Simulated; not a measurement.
**CaZn2P2 under changes of volume**

One of the cells (19.306 Å³/atom); the others are scaled copies at fixed shape and fractional positions:

```
CELL_PARAMETERS angstrom
4.03800 0.00000 0.00000
-2.01900 3.49701 0.00000
0.00000 0.00000 6.83600
ATOMIC_POSITIONS crystal
Zn 0.66667 0.33333 0.36820
Zn 0.33333 0.66667 0.63180
Ca 0.00000 0.00000 0.00000
P 0.66667 0.33333 0.73940
P 0.33333 0.66667 0.26060
```

* Program: an electronic-structure code
* Functional: PBE
* Potentials or basis: built-in PAW
* Cutoff: 420 eV (not typed: the program's choice for these potentials)
* k mesh: 8 × 8 × 4
* Occupations: fermi-dirac, width 0.05 eV
* Spin: no spin polarisation

| volume (Å³/atom) | energy over the lowest point (meV/atom) | pressure (GPa) | gap on the mesh (eV) | largest force (eV/Å) |
| --- | --- | --- | --- | --- |
| 18.148 | 17.85 | 5.1 | 0.80 | 0.130 |
| 18.534 | 7.78 | 3.3 | 0.83 | 0.060 |
| 18.920 | ? | ? | ? | ? |
| 19.306 | 0.00 | 0.1 | 0.88 | 0.066 |
| 19.692 | 1.47 | -1.3 | 0.91 | 0.120 |
| 20.078 | 6.03 | -2.5 | 0.91 | 0.169 |
| 20.465 | 13.39 | -3.6 | 0.87 | 0.213 |

Q: What does the run at 18.920 Å³/atom give?

A: Energy over the lowest point 1.97 meV/atom; pressure 1.6 GPa; gap on the mesh 0.86 eV; largest force 0.054 eV/Å.

Worked out: A Birch-Murnaghan fit of order 3 (a polynomial in V^(-2/3)) to the other rows has its minimum at 19.33 Å³/atom with B0 = V·E''(V) = 71 GPa and B' = 4.4 at fixed shape and positions, which overstates the stiffness. It gives 1.97 meV/atom at 18.920 Å³/atom, against the run's 1.97, and -dE/dV = 1.6 GPa, against 1.6. A parabola through the other rows of the gap, of slope 1.28 eV per unit of ln V there, gives 0.87 eV, against the run's 0.86.

Energies are extrapolated to zero smearing.

A mesh can miss the band edges.

Run times: 7 timed runs behind this (PBE single point; inputs of 5 atoms) needed 2.5 to 3.6 s of wall time each (median 2.7 s), on 2 threads of Arm Neoverse V2. Launch command: `dft run input.yaml --threads 2 --pin off --max-ram 5120MiB --backend cpu --events-out ev --progress --plain --runs-dir out`. The hosts were shared, and the program was a development build.
